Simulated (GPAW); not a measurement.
Write an ASE script for GPAW 26.7.0 that does the following.

| Item | Value |
| --- | --- |
| Task | relaxation of cell and atoms |
| Functional | BLYP |
| Potentials or basis | PAW data sets generated in the run's folder for this functional |
| Cutoff | 600 eV |
| Basis | pw |
| k mesh | 9 × 9 × 9 |
| Occupations | fermi-dirac, width 0.05 eV |
| Spin | no spin polarisation |
| Eigensolver | davidson |
| Maxiter | 150 |
| Optimizer | BFGS |
| Fmax | 0.02 eV/Å |
| Max steps | 60 |

The structure of Pb lies in POSCAR:

```
Pb
1.0
    0.0000000000      2.4750200000      2.4750200000
    2.4750200000      0.0000000000      2.4750200000
    2.4750200000      2.4750200000      0.0000000000
Pb
1
Direct
    0.0000000000      0.0000000000      0.0000000000
```

These files were run (other wordings do the same):

run.py

```python
from ase.filters import FrechetCellFilter
from ase.io import read, write
from ase.optimize import BFGS
from gpaw import GPAW, PW, setup_paths

setup_paths.insert(0, '.')

atoms = read('POSCAR')

calc = GPAW(mode=PW(600),
            xc='BLYP',
            kpts={'size': (9, 9, 9), 'gamma': True},
            occupations={'name': 'fermi-dirac', 'width': 0.05},
            nbands=14,
            convergence={'density': 1e-05, 'energy': 1e-05},
            eigensolver='davidson',
            maxiter=150,
            txt='gpaw.txt')
atoms.calc = calc
opt = BFGS(FrechetCellFilter(atoms), trajectory='relax.traj', logfile='-')
done = opt.run(fmax=0.02, steps=60)
calc.write('gs.gpw')
write('result.traj', atoms)
print('Converged:', done)
print('Cell:', atoms.cell.cellpar().round(4))
print('Volume:', round(atoms.get_volume(), 4))
print(atoms.get_scaled_positions().round(5))
```

Potentials or basis: PAW data sets generated in the run's folder for this functional, pw.

The run is started by

```console
$ gpaw-setup -f BLYP Pb
$ OMP_NUM_THREADS=1 python run.py
```

Results of the run:

```json
{
  "Relaxed volume": "34.36 Å³/atom",
  "Relaxed cell": "a = 3.649 Å, b = 3.649 Å, c = 3.649 Å, α = 60.00°, β = 60.00°, γ = 60.00°",
  "Space group after relaxing (to 0.05 Å)": "Fm-3m (No. 225)",
  "Energy gained by relaxing": "64.7 meV/atom",
  "Ionic steps": "4",
  "Pressure after relaxing": "0.0 GPa",
  "Band gap on the k mesh": "none (metal or under the smearing width)"
}
```

Caveat: the real-space grid changes only in steps as the cell moves.

Run time: 35 s on 1 thread of Arm Neoverse V2, on a shared host, peak memory 0.17 GiB.
